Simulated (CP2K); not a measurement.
MnRh under changes of volume

One of the cells (14.103 Å³/atom); the others are scaled copies at fixed shape and fractional positions:

```xyz
2
Lattice="3.0440 0.0000 0.0000 0.0000 3.0440 0.0000 0.0000 0.0000 3.0440" Properties=species:S:1:pos:R:3 pbc="T T T"
Rh    1.5220    1.5220    1.5220
Mn    0.0000    0.0000    0.0000
```

```yaml
Program: CP2K 2026.2
Functional: LDA
Potentials_or_basis: GTH_POTENTIALS Rh GTH-PADE-q17, Mn GTH-PADE-q15; TZVP-MOLOPT-PBE-GTH, TZVP-MOLOPT-SR-GTH basis
Density_cutoff: 6803 eV
k_mesh: 9 × 9 × 9
Occupations: fermi-dirac, width 0.0259 eV
Spin: collinear spin, ferromagnetic start
Starting_moments: "[0.6, 4.0] μB"
```

```csv
volume (Å³/atom),energy over the lowest point (meV/atom),pressure (GPa),moment (μB per cell)
13.257,0.00,-9.6,4.06
13.539,?,?,?
13.821,46.75,-16.6,4.09
14.103,78.52,-19.4,4.10
14.385,115.08,-22.0,4.10
14.667,155.83,-24.2,4.10
14.949,200.21,-26.1,4.10
```

Problem. What does the run at 13.539 Å³/atom give?

Solution. Energy over the lowest point 20.24 meV/atom; pressure -13.3 GPa; moment 4.07 μB per cell.

Worked out: A Birch-Murnaghan fit of order 3 (a polynomial in V^(-2/3)) to the other rows has no minimum within the range. It gives 20.32 meV/atom at 13.539 Å³/atom, against the run's 20.24, and -dE/dV = -13.3 GPa, against -13.3. A parabola through the other rows of the moment, of slope 0.051 μB per Å³/atom there, gives 4.08 μB, against the run's 4.07.

Energies are extrapolated to zero smearing.

Caveats: the basis of atomic orbitals isn't converged, which shifts pressures, moduli and gaps.

Timing: 7 timed runs behind this (LDA single point; inputs of 2 atoms) took 2.4 to 4.1 min of wall time each (median 3.5 min), on one thread of AMD EPYC 9R45 (Zen 5). Launch command: `OMP_NUM_THREADS=1 cp2k.psmp -i mnrh_eos.inp -o mnrh_eos.out`. The hosts were shared, so the times are rough.
